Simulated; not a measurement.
Te:

```
CELL_PARAMETERS angstrom
4.45400 0.00000 0.00000
-2.22700 3.85728 0.00000
0.00000 0.00000 5.92400
ATOMIC_POSITIONS crystal
Te 0.73100 0.73100 0.00000
Te 0.00000 0.26900 0.66667
Te 0.26900 0.00000 0.33333
```

Base run:

```yaml
Program: an electronic-structure code
Functional: LDA
Potentials_or_basis: all-electron LAPW, scalar-relativistic
Cutoff: 216 eV (chosen from the basis error)
Basis_error_allowed: 0.002 eV/atom
k_mesh: 7 × 7 × 5
Occupations: fermi-dirac, width 0.05 eV
Spin: no spin polarisation
```

Its results: pressure -1.9 GPa; largest force 0.053 eV/Å.

Task: The run is repeated on the same cell with these changes: functional from LDA to r2SCAN. What comes out?

Result: Pressure 0.9 GPa; largest force 0.097 eV/Å.

Cost: of two timed runs behind this (inputs of 3 atoms), the shorter took 45 s of wall time and the longer 53 s, on 2 threads of AMD EPYC 7R43 (Zen 3). The hosts were shared with other jobs. The program was a development build.
